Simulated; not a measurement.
**LiZnBO₃: a run for the field gradients**

```yaml
crystal:
  lattice:
    - [5.063292, 0.0, 0.0]
    - [2.530664, 4.387656, 0.0]
    - [0.115024, -0.061135, 11.502527]
  atoms:
    - { symbol: Li, position: [0.644675, 0.348125, 0.467628] }
    - { symbol: Li, position: [0.650499, 0.368959, 0.28306] }
    - { symbol: Li, position: [0.328582, 0.640474, 0.686158] }
    - { symbol: Li, position: [0.343419, 0.649119, 0.064342] }
    - { symbol: Zn, position: [0.998053, 0.330873, 0.660324] }
    - { symbol: Zn, position: [0.320094, 0.019007, 0.877087] }
    - { symbol: Zn, position: [0.995266, 0.677227, 0.374524] }
    - { symbol: Zn, position: [0.695617, 0.984673, 0.090822] }
    - { symbol: B, position: [0.991755, 0.669639, 0.874198] }
    - { symbol: B, position: [0.32767, 0.011005, 0.374771] }
    - { symbol: B, position: [0.671518, 0.980386, 0.629481] }
    - { symbol: B, position: [0.014836, 0.332705, 0.120618] }
    - { symbol: O, position: [0.983213, 0.413275, 0.834823] }
    - { symbol: O, position: [0.586347, 0.044357, 0.365637] }
    - { symbol: O, position: [0.656874, 0.26327, 0.625443] }
    - { symbol: O, position: [0.733168, 0.344841, 0.12521] }
    - { symbol: O, position: [0.946524, 0.718716, 0.601036] }
    - { symbol: O, position: [0.273297, 0.061239, 0.08938] }
    - { symbol: O, position: [0.728675, 0.92122, 0.916531] }
    - { symbol: O, position: [0.036485, 0.269071, 0.382885] }
    - { symbol: O, position: [0.265406, 0.66764, 0.872946] }
    - { symbol: O, position: [0.360765, 0.719866, 0.375477] }
    - { symbol: O, position: [0.411551, 0.966658, 0.658507] }
    - { symbol: O, position: [0.030709, 0.592657, 0.149114] }
kpoints:
  mp_grid: { grid: [5, 5, 2] }
scf:
  occupations: { method: fermi_dirac, width: 0.3 }
  n_extra_bands: 0
  max_iter: 80
hamiltonian:
  xc: pbe
  pseudopotentials: { kind: paw }
output:
  forces: true
  stress: true
  populations: true
  efg:
    quadrupole_moments_barn: { Li: -0.0401, Zn: 0.122, B: 0.04059, O: -0.02558 }
    contact_densities: true
```

```sh
dft run input.yaml --threads 1 --pin off --max-ram 2560MiB --backend cpu --events-out ev --progress --plain --runs-dir out
```

**Question.** What happens when this input is run?

**Answer.** The program refused the input. The input holds no extra empty bands under a smearing of 0.3 eV. The program says:

```
Error: inconsistent input (scf.n_extra_bands, scf.occupations.method): n_bands = 72 leaves no empty band above the 72 bands per channel that the deck's 144 electrons occupy, and the occupations search for the Fermi level (a smearing at a finite width, or tetrahedra): a level found among occupied bands alone can fill a metal as an insulator; raise scf.n_extra_bands until at least 73 bands are solved (omitted, it auto-derives to 102) (see scf.n_extra_bands in the input reference)
```

Against a sound input the change was `scf.n_extra_bands`: not typed → 0; `scf.occupations`: {method: fermi_dirac, width: 0.02} → {method: fermi_dirac, width: 0.3}; `scf.max_iter`: not typed → 80.

With the sound settings the run converges and gives V_zz (10²¹ V/m²) Li1 -0.12 (η 0.64), Li2 0.12 (η 0.92), Li3 0.058 (η 0.87), Li4 0.064 (η 0.72), Zn5 4.58 (η 0.10), Zn6 12.63 (η 0.12), among others; a site carries the number of its first atom in the input. With these PAW files V_zz is typically within 2 to 3 % of all-electron values, but misses above 10 % occur on Li.
